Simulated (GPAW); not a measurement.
# LaZn (Pm-3m) in GPAW: convergence with k mesh

Aim: find how far k mesh must go before the results for LaZn settle, at LDA. This setting moves, with any that are tied to it; all else stays.

Program: GPAW 26.7.0. These are calculated values, not measurements. Logs are shortened: lines on timing, memory, paths and dates and some standing lists are left out, and cuts for length are marked. The log counts tension as positive stress, the text compression.

**1. The structure**

Symmetry: Pm-3m, No. 221, cubic system. The conventional cell has a = 3.750 Å, b = 3.750 Å, c = 3.750 Å, α = 90.00°, β = 90.00°, γ = 90.00°. Around La (site symmetry m-3m) lie 8 Zn at 3.25 Å. Zn (site symmetry m-3m) has 8 La at 3.25 Å as nearest neighbours.

**2. With k mesh 2 × 2 × 2**

run.py

```python
from ase import Atoms
from ase.dft.bandgap import bandgap
from ase.io import write
from ase.units import GPa
from gpaw import GPAW, PW

atoms = Atoms(['La', 'Zn'],
              cell=[[3.75, 0.0, 0.0],
                    [0.0, 3.75, 0.0],
                    [0.0, 0.0, 3.75]],
              scaled_positions=[[0.5, 0.5, 0.5],
                                [0.0, 0.0, 0.0]],
              pbc=True)

calc = GPAW(mode=PW(800),
            xc='LDA',
            kpts={'size': (2, 2, 2), 'gamma': True},
            occupations={'name': 'fermi-dirac', 'width': 0.05},
            nbands=25,
            convergence={'density': 1e-05, 'energy': 1e-05},
            maxiter=100,
            txt='gpaw.txt')
atoms.calc = calc
energy = atoms.get_potential_energy()
forces = atoms.get_forces()
stress = atoms.get_stress()
calc.write('gs.gpw')
write('result.traj', atoms)
print(f'Energy: {energy:.6f} eV')
print('Forces (eV/A):')
print(forces.round(4))
print('Stress (GPa):', (stress / GPa).round(3))
print('Fermi level:', round(calc.get_fermi_level(), 4), 'eV')
print(f'Gap: {bandgap(calc)[0]:.4f} eV, direct: {bandgap(calc, direct=True)[0]:.4f} eV')
```

Potentials or basis: the program's PAW data sets (release 1.2.1) made for this functional, pw.

Launch:

```console
> OMP_NUM_THREADS=1 python run.py
```

gpaw.txt:

```text
__  _  _
 | _ |_)|_||  |
 |__||  | ||/\| - 26.7.0

Input parameters:
  mode=PW(ecut=800.0),
  convergence={'density': 1e-05, 'energy': 1e-05},
  kpts=MonkhorstPack(size=(2, 2, 2), gamma=True),
  maxiter=100,
  nbands=25,
  occupations=Occupations(name='fermi-dirac', width=0.05),
  xc=XC(name='LDA')

Diagonalizing LCAO Hamiltonian
Converting LCAO to pw mode
   .--------.
  /|        |
 * |        |
 | |        |
 | |  La    |
 | .--------.
 |/        /
 Zn-------*

Atoms  # Å, Bohr magnetons
|   | symbol |        x |        y |        z |    initial magnetic moments |
|---|--------|----------|----------|----------|-----------------------------|
| 0 |     La | 1.875000 | 1.875000 | 1.875000 | ( 0.0000,  0.0000,  0.0000) |
| 1 |     Zn | 0.000000 | 0.000000 | 0.000000 | ( 0.0000,  0.0000,  0.0000) |

Unit cell  # Å
| periodic |        x |        y |        z |  lengths |    angles |
|----------|----------|----------|----------|----------|-----------|
|      yes | 3.750000 | 0.000000 | 0.000000 | 3.750000 | 90.000000 |
|      yes | 0.000000 | 3.750000 | 0.000000 | 3.750000 | 90.000000 |
|      yes | 0.000000 | 0.000000 | 3.750000 | 3.750000 | 90.000000 |

Number of symmetries: 48
Symmetry operations  # r_c * U_cc + t_c -> r_c
|    | kind |            matrix            |
|----|------|------------------------------|
|  0 |  E   |  1, 0, 0,  0, 1, 0,  0, 0, 1 |
|  1 |  σ   |  1, 0, 0,  0, 1, 0,  0, 0,-1 |
|  2 |  σ   |  1, 0, 0,  0, 0, 1,  0, 1, 0 |
|  3 |  C4  |  1, 0, 0,  0, 0, 1,  0,-1, 0 |
|  4 |  C4  |  1, 0, 0,  0, 0,-1,  0, 1, 0 |
|  5 |  σ   |  1, 0, 0,  0, 0,-1,  0,-1, 0 |
|  6 |  σ   |  1, 0, 0,  0,-1, 0,  0, 0, 1 |
|  7 |  C2  |  1, 0, 0,  0,-1, 0,  0, 0,-1 |
|  8 |  σ   |  0, 1, 0,  1, 0, 0,  0, 0, 1 |
|  9 |  C2  |  0, 1, 0,  1, 0, 0,  0, 0,-1 |
| 10 |  C3  |  0, 1, 0,  0, 0, 1,  1, 0, 0 |
| 11 |  S6  |  0, 1, 0,  0, 0, 1, -1, 0, 0 |
| 12 |  S6  |  0, 1, 0,  0, 0,-1,  1, 0, 0 |
| 13 |  C3  |  0, 1, 0,  0, 0,-1, -1, 0, 0 |
| 14 |  C4  |  0, 1, 0, -1, 0, 0,  0, 0, 1 |
| 15 |  S4  |  0, 1, 0, -1, 0, 0,  0, 0,-1 |
| 16 |  C3  |  0, 0, 1,  1, 0, 0,  0, 1, 0 |
| 17 |  S6  |  0, 0, 1,  1, 0, 0,  0,-1, 0 |
| 18 |  σ   |  0, 0, 1,  0, 1, 0,  1, 0, 0 |
| 19 |  C4  |  0, 0, 1,  0, 1, 0, -1, 0, 0 |
| 20 |  C2  |  0, 0, 1,  0,-1, 0,  1, 0, 0 |
| 21 |  S4  |  0, 0, 1,  0,-1, 0, -1, 0, 0 |
| 22 |  S6  |  0, 0, 1, -1, 0, 0,  0, 1, 0 |
| 23 |  C3  |  0, 0, 1, -1, 0, 0,  0,-1, 0 |
| 24 |  S6  |  0, 0,-1,  1, 0, 0,  0, 1, 0 |
| 25 |  C3  |  0, 0,-1,  1, 0, 0,  0,-1, 0 |
| 26 |  C4  |  0, 0,-1,  0, 1, 0,  1, 0, 0 |
| 27 |  σ   |  0, 0,-1,  0, 1, 0, -1, 0, 0 |
| 28 |  S4  |  0, 0,-1,  0,-1, 0,  1, 0, 0 |
| 29 |  C2  |  0, 0,-1,  0,-1, 0, -1, 0, 0 |
| 30 |  C3  |  0, 0,-1, -1, 0, 0,  0, 1, 0 |
| 31 |  S6  |  0, 0,-1, -1, 0, 0,  0,-1, 0 |
| 32 |  C4  |  0,-1, 0,  1, 0, 0,  0, 0, 1 |
| 33 |  S4  |  0,-1, 0,  1, 0, 0,  0, 0,-1 |
| 34 |  S6  |  0,-1, 0,  0, 0, 1,  1, 0, 0 |
| 35 |  C3  |  0,-1, 0,  0, 0, 1, -1, 0, 0 |
| 36 |  C3  |  0,-1, 0,  0, 0,-1,  1, 0, 0 |
| 37 |  S6  |  0,-1, 0,  0, 0,-1, -1, 0, 0 |
| 38 |  σ   |  0,-1, 0, -1, 0, 0,  0, 0, 1 |
| 39 |  C2  |  0,-1, 0, -1, 0, 0,  0, 0,-1 |
| 40 |  σ   | -1, 0, 0,  0, 1, 0,  0, 0, 1 |
| 41 |  C2  | -1, 0, 0,  0, 1, 0,  0, 0,-1 |
| 42 |  C2  | -1, 0, 0,  0, 0, 1,  0, 1, 0 |
| 43 |  S4  | -1, 0, 0,  0, 0, 1,  0,-1, 0 |
| 44 |  S4  | -1, 0, 0,  0, 0,-1,  0, 1, 0 |
| 45 |  C2  | -1, 0, 0,  0, 0,-1,  0,-1, 0 |
| 46 |  C2  | -1, 0, 0,  0,-1, 0,  0, 0, 1 |
| 47 |  i   | -1, 0, 0,  0,-1, 0,  0, 0,-1 |

BZ-sampling:
  Number of BZ points: 8
  Number of IBZ points: 4

  Monkhorst-Pack size: [2, 2, 2]
  Monkhorst-Pack shift: [0.25, 0.25, 0.25]

K-points  # in reciprocal-cell coordinates
|   |                                coordinates |     weight |
|---|--------------------------------------------|------------|
| 0 | (  0.00000000,   0.00000000,   0.00000000) | 0.12500000 |
| 1 | (  0.50000000,   0.00000000,   0.00000000) | 0.37500000 |
| 2 | (  0.50000000,   0.50000000,   0.00000000) | 0.37500000 |
| 3 | (  0.50000000,   0.50000000,   0.50000000) | 0.12500000 |

Plane wave coefficients: 2800
Cutoff: 800.0 eV

Spin-components: 1 (collinear spins)
Bands:           25
Projectors:      14
Spin-degeneracy: 2
Datatype:        complex128

Parallelization:
  kpt:    1
  domain: 1
  band:   1

Density:
  Valence electrons: 23.0
  Components: 1
  Grid points: [25 25 25]
  Charge: 0.0  # |e|

Potential:
  Grid points: [25 25 25]

species:
  La:
    name:    Lanthanum
    Z:       57.0
    valence: 11
    core:    46
    charge:  0.0  # [|e|]
    compensation charges:
      type: gauss
      rc: 0.35  # [Å]
      lmax: 2
    cutoffs:
      filter: 1.17  # [Å]
      core: 2.19  # [Å]
    projectors
    | kind |    occ | energy [eV] | rcut [Å] |
    |------|--------|-------------|----------|
    |   5s |  2.000 |     -39.071 |    1.164 |
    |   6s |  2.000 |      -3.813 |    1.164 |
    |   5p |  6.000 |     -22.478 |    1.164 |
    |   6p |  0.000 |      -1.412 |    1.164 |
    |   5d |  1.000 |      -3.204 |    1.164 |
    |   4f |  0.000 |      -4.581 |    1.164 |
    |    d |        |      24.008 |    1.164 |
    |    f |        |      22.631 |    1.164 |

    Using partial waves for La as LCAO basis

  Zn:
    name:    Zinc
    Z:       30.0
    valence: 12
    core:    18
    charge:  0.0  # [|e|]
    compensation charges:
      type: gauss
      rc: 0.37  # [Å]
      lmax: 2
    cutoffs:
      filter: 2.14  # [Å]
      core: 2.28  # [Å]
    projectors
    | kind |    occ | energy [eV] | rcut [Å] |
    |------|--------|-------------|----------|
    |   4s |  2.000 |      -6.218 |    1.286 |
    |   4p |  0.000 |      -1.230 |    1.270 |
    |   3d | 10.000 |     -10.426 |    1.180 |
    |    s |        |      20.994 |    1.286 |
    |    p |        |      25.981 |    1.270 |
    |    d |        |      16.786 |    1.180 |

    Using partial waves for Zn as LCAO basis

Reference energy: -279726.524615  # eV

eigensolver:
  PPCG
  Converge bands: occupied
  niter=2

density mixing:
  MSR1-Mixer
  Pratt-step length: 0.05
  Maximum mixing coefficient: 0.75
  Old densities: 10
  SVD Regularization: 0.005
  Good broyden scale: 1.0
  Trust region scale: 1.0
  Backstep threshold: 4.0
  History deletion threshold: 6.0
  Fourier metric: weight=20.0, sigma=0.015

occupation numbers:
  Fermi-Dirac:
    width: 0.0500  # eV

poisson solver:
  ecut: 6400.0  # eV

xc functional:
  name: None

convergence criteria:
- Maximum integral of absolute [dens]ity change: 1e-05 electrons / valence electron
- Maximum [total energy] change in last 3 cyles: 1e-05 eV / valence electron
- Maximum integral of absolute [eigenst]ate change: 4e-08 eV^2 / valence electron
maximum number of iterations: 100

SCF iterations
|iter     | |      energy | eigst |  dens |
|---------|-|-------------|-------|-------|
|iter:   1| |   -8.514345 | +0.16 |       |
|iter:   2| |   -8.419873 | -1.81 | -1.32 |
|iter:   3| |   -8.130203 | -1.31 | -1.36 |
|iter:   4| |   -8.120045 | -2.51 | -1.89 |
|iter:   5| |   -8.121756 | -3.35 | -2.18 |
|iter:   6| |   -8.121582 | -4.36 | -2.62 |
|iter:   7| |   -8.120690 | -5.65 | -2.95 |
|iter:   8| |   -8.120993 | -6.15 | -3.13 |
|iter:   9| |   -8.120981 | -6.91 | -4.13 |
|iter:  10| |   -8.120986c| -8.29c| -5.02c|

Converged in 10 steps
Energy contributions relative to reference atoms: (reference = -279726.524615)

Energy contributions:
  Kinetic:          -0.941683
  Coulomb:           4.122856
  Zero:             -0.337273
  External:          0.000000
  Xc:              -10.932031
  Entropy:          -0.065710
  Spinorbit:         0.000000
  ----------------------------
  Free energy:      -8.153841
  Extrapolated:     -8.120986

dipole moment: (-7.359662, -7.359662, -7.359662)  # |e|*Ang

Fermi level: 8.683
Eigenvalues  # (at kpt = [0.000, 0.000, 0.000])
| band index |      eig [eV] | occ [0-2] |
|------------|---------------|-----------|
|          0 |       -24.281 |     2.000 |
|        ... |               |           |
|          4 |         0.883 |     2.000 |
|          5 |         0.883 |     2.000 |
|          6 |         1.017 |     2.000 |
|          7 |         1.017 |     2.000 |
|          8 |         1.017 |     2.000 |
|          9 |         2.081 |     2.000 |
[... 8 lines left out ...]
|         18 |        10.519 |     0.000 |
|         19 |        13.062 |     0.000 |
|        ... |               |           |
|         24 |        13.514 |     0.000 |

No gap
No difference between direct/indirect transitions

Forces  # eV/Ang
|       x |       y |       z |
|---------|---------|---------|
| 0.00000 | 0.00000 | 0.00000 |  # La   0
| 0.00000 | 0.00000 | 0.00000 |  # Zn   1

Stress tensor  # eV/Ang^3
|        x |        y |        z |
|----------|----------|----------|
| 0.042090 | 0.000000 | 0.000000 |
| 0.000000 | 0.042090 | 0.000000 |
| 0.000000 | 0.000000 | 0.042090 |

# Writing to gs.gpw (mode='')
```

It took 7.5 s on 1 thread of Arm Neoverse V1, shared host; peak memory 0.18 GiB.

What came out:

* Free energy: -8.1538 eV
* Pressure: -6.7 GPa
* Band gap on the k mesh: none (metal or under the smearing width)

**3. With k mesh 3 × 3 × 3**

run.py, as its differences from that of step 2:

```diff
@@ -16,3 +16,3 @@
             xc='LDA',
-            kpts={'size': (2, 2, 2), 'gamma': True},
+            kpts={'size': (3, 3, 3), 'gamma': True},
             occupations={'name': 'fermi-dirac', 'width': 0.05},
```

Potentials or basis: the program's PAW data sets (release 1.2.1) made for this functional, pw.

Launch:

```console
> OMP_NUM_THREADS=1 python run.py
```

Run time: 7.5 s. Hardware: 1 thread of Arm Neoverse V1, shared host; peak memory 0.18 GiB.

Results:

| Quantity | Value |
| --- | --- |
| Free energy | -8.1993 eV |
| Pressure | -6.9 GPa |
| Band gap on the k mesh | none (metal or under the smearing width) |

**4. With k mesh 4 × 4 × 4**

run.py, as its differences from that of step 3:

```diff
@@ -16,3 +16,3 @@
             xc='LDA',
-            kpts={'size': (3, 3, 3), 'gamma': True},
+            kpts={'size': (4, 4, 4), 'gamma': True},
             occupations={'name': 'fermi-dirac', 'width': 0.05},
```

Launch:

```console
> OMP_NUM_THREADS=1 python run.py
```

Wall time 13 s (1 thread of Arm Neoverse V1, shared host); peak memory 0.19 GiB.

Results (log left out):

| Item | Value |
| --- | --- |
| Free energy | -7.9445 eV |
| Pressure | -5.3 GPa |
| Band gap on the k mesh | none (metal or under the smearing width) |

**5. With k mesh 5 × 5 × 5**

run.py, as its differences from that of step 4:

```diff
@@ -16,3 +16,3 @@
             xc='LDA',
-            kpts={'size': (4, 4, 4), 'gamma': True},
+            kpts={'size': (5, 5, 5), 'gamma': True},
             occupations={'name': 'fermi-dirac', 'width': 0.05},
```

Launch:

```console
> OMP_NUM_THREADS=1 python run.py
```

Run time: 13 s. Hardware: 1 thread of Arm Neoverse V1, shared host; peak memory 0.19 GiB.

The run converged. Its results:

* Free energy: -7.8790 eV
* Pressure: -4.7 GPa
* Band gap on the k mesh: none (metal or under the smearing width)

**6. With k mesh 6 × 6 × 6**

run.py, as its differences from that of step 5:

```diff
@@ -16,3 +16,3 @@
             xc='LDA',
-            kpts={'size': (5, 5, 5), 'gamma': True},
+            kpts={'size': (6, 6, 6), 'gamma': True},
             occupations={'name': 'fermi-dirac', 'width': 0.05},
```

Potentials or basis: the program's PAW data sets (release 1.2.1) made for this functional, pw.

Launch:

```console
> OMP_NUM_THREADS=1 python run.py
```

It took 23 s on 1 thread of Arm Neoverse V1, shared host; peak memory 0.2 GiB.

Results (log left out):

```
Free energy            : -7.8533 eV
Pressure               : -4.1 GPa
Band gap on the k mesh : none (metal or under the smearing width)
```

**7. With k mesh 7 × 7 × 7**

run.py, as its differences from that of step 6:

```diff
@@ -16,3 +16,3 @@
             xc='LDA',
-            kpts={'size': (6, 6, 6), 'gamma': True},
+            kpts={'size': (7, 7, 7), 'gamma': True},
             occupations={'name': 'fermi-dirac', 'width': 0.05},
```

Launch:

```console
> OMP_NUM_THREADS=1 python run.py
```

Wall time 23 s (1 thread of Arm Neoverse V1, shared host); peak memory 0.2 GiB.

Results (log left out):

```yaml
Free_energy: -7.8548 eV
Pressure: -4.0 GPa
Band_gap_on_the_k_mesh: none (metal or under the smearing width)
```

**8. With k mesh 8 × 8 × 8**

run.py, as its differences from that of step 7:

```diff
@@ -16,3 +16,3 @@
             xc='LDA',
-            kpts={'size': (7, 7, 7), 'gamma': True},
+            kpts={'size': (8, 8, 8), 'gamma': True},
             occupations={'name': 'fermi-dirac', 'width': 0.05},
```

Launch:

```console
> OMP_NUM_THREADS=1 python run.py
```

Run time: 36 s. Hardware: 1 thread of Arm Neoverse V1, shared host; peak memory 0.23 GiB.

The run converged. Its results:

| Property | Result |
| --- | --- |
| Free energy | -7.8429 eV |
| Pressure | -4.0 GPa |
| Band gap on the k mesh | none (metal or under the smearing width) |

**9. With k mesh 10 × 10 × 10**

run.py, as its differences from that of step 8:

```diff
@@ -16,3 +16,3 @@
             xc='LDA',
-            kpts={'size': (8, 8, 8), 'gamma': True},
+            kpts={'size': (10, 10, 10), 'gamma': True},
             occupations={'name': 'fermi-dirac', 'width': 0.05},
```

Potentials or basis: the program's PAW data sets (release 1.2.1) made for this functional, pw.

Launch:

```console
> OMP_NUM_THREADS=1 python run.py
```

Wall time 57 s (1 thread of Arm Neoverse V1, shared host); peak memory 0.27 GiB.

It converged, with:

```yaml
Free_energy: -7.8560 eV
Pressure: -4.1 GPa
Band_gap_on_the_k_mesh: none (metal or under the smearing width)
```

**10. Result**

| k mesh | energy less the tightest run, at zero smearing (meV/atom) | pressure (GPa) | SCF cycles | CPU time (s) | peak memory (GiB) |
| --- | --- | --- | --- | --- | --- |
| 2 × 2 × 2 | -137.02 | -6.74 | 10 | 7.5 | 0.18 |
| 3 × 3 × 3 | -173.04 | -6.92 | 10 | 7.5 | 0.18 |
| 4 × 4 × 4 | -47.71 | -5.34 | 10 | 13 | 0.19 |
| 5 × 5 × 5 | -12.37 | -4.67 | 10 | 13 | 0.19 |
| 6 × 6 × 6 | 2.64 | -4.13 | 10 | 23 | 0.2 |
| 7 × 7 × 7 | 0.21 | -3.95 | 10 | 23 | 0.2 |
| 8 × 8 × 8 | 7.89 | -3.99 | 10 | 36 | 0.23 |
| 10 × 10 × 10 | 0.00 | -4.13 | 10 | 57 | 0.27 |

Not settled before the last step: the energy (to 1 meV/atom), the pressure (to 0.1 GPa). Meshes of other sizes hit other points, so gaps and Fermi surfaces needn't settle smoothly. The tightest run that finished is the yardstick and may itself not be fully converged.

Caveats: one-centre terms of the f shell are cut off.
